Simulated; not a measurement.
A first try at a relaxation followed by a look at the electronic structure of YZn, space group Fm-3m, using the program's Python interface.

`run_pipeline.py`:
```python
"""From the given cell of YZn to a relaxed cell, its gap and its density of states."""

import dft as az
import numpy as np


def count_gap(report):
    # lowest empty less highest filled band, counting bands; zero where they overlap
    return max(report.get("gap_by_band_count_ev") or 0.0, 0.0)


def setup_for(crystal, spacing):
    return (
        crystal
        .functional("LDA")
        .pseudopotentials("paw")
        .basis(510)
        .occupations("cold", width=0.1)
        .kpoints(spacing=spacing)
    )

yzn = (
    az.Lattice.of([0.0, 2.962987, 2.962987], [2.962987, 0.0, 2.962987], [2.962987, 2.962987, 0.0])
    .atom("Y", [0.0, 0.0, 0.0])
    .atom("Zn", [0.5, 0.5, 0.5])
)

relaxed = setup_for(yzn, 0.3).relax(cell=True, force_tolerance=0.02, max_steps=40).checkpoint(write="relax.run").run(threads=1, backend="cpu")
cell = np.asarray(relaxed.lattice.cell_ang)
print("relaxed edges (A):", np.linalg.norm(cell, axis=1).round(4), " volume:", round(abs(np.linalg.det(cell)), 3), "A^3")
for site in relaxed.lattice.sites:
    print(" ", site.symbol, np.round(site.position_frac, 4) + 0.0)

final = az.Crystal.from_checkpoint("relax.run")
out = setup_for(final, 0.22).stress().band_table().density_of_states(energy_step=0.05).run(threads=1, backend="cpu")
rep = out.report
dos = out.density_of_states()
print(f"pressure at the relaxed cell {np.trace(rep['stress_gpa']) / 3:.3f} GPa, gap by band count {count_gap(rep):.3f} eV")
if count_gap(rep) == 0:
    print("states/eV at the Fermi level:", round(float(np.interp(dos.fermi_ev, dos.energies_ev, dos.spin_summed_g_bin_mean_per_ev)), 3))
```

```console
$ python run_pipeline.py
Traceback (most recent call last):
  File "run_pipeline.py", line 28, in <module>
    relaxed = setup_for(yzn, 0.3).relax(cell=True, force_tolerance=0.02, max_steps=40).checkpoint(write="relax.run").run(threads=1, backend="cpu")
              ~~~~~~~~~^^^^^^^^^^
  File "run_pipeline.py", line 15, in setup_for
    .functional("LDA")
     ^^^^^^^^^^
AttributeError: 'Crystal' object has no attribute 'functional'
$ echo $?
1
```

What is wrong, and how is it mended?

The fault: settings are called on the crystal, without .calculation(). The change:

```diff
--- before
+++ after
@@ -13,3 +13,3 @@
     return (
-        crystal
+        crystal.calculation()
         .functional("LDA")
```

After the fix:

```console
$ python run_pipeline.py
relaxed edges (A): [4.0724 4.0724 4.0724]  volume: 47.757 A^3
  Y [0. 0. 0.]
  Zn [0.5 0.5 0.5]
DeckWarning: crystal.checkpoint: the structure is that of relax.run, a `relax` run, at its step 4: its result, under lda at a charge of 0 e; 2 atoms read, 0 with a starting moment [...]
pressure at the relaxed cell -0.005 GPa, gap by band count 0.000 eV
states/eV at the Fermi level: 2.404
```
(Warnings from the package without file and line, shortened.)

Reading the output:
- For a metal this k-point mesh is coarse: on a finer one energies can move by several to tens of meV an atom and pressures by half a GPa or more, differences at one mesh by less.
- Only differences from the Fermi energy are physical; the zero of the scale is a convention.
- A gap by band count of zero or less means overlapping bands, a metal, and at an odd count of electrons it is no gap at all.
- This cell is a computed structure, which may not be the phase found in nature.
- Levels are Kohn-Sham eigenvalues on this mesh, without spin-orbit coupling.
- Where the second run takes another functional or mesh than the relaxation, its pressure isn't zero; pressure is positive in compression.
- The computed bands are complete only to about 4.2 eV above the Fermi level; beyond that the density of states is undercounted.
- Hardware and time: 10 s on 1 thread of Arm Neoverse V1, on a shared host, peak memory 0.43 GiB.

(Lines on the test bed's own set-up are left out of the output.)
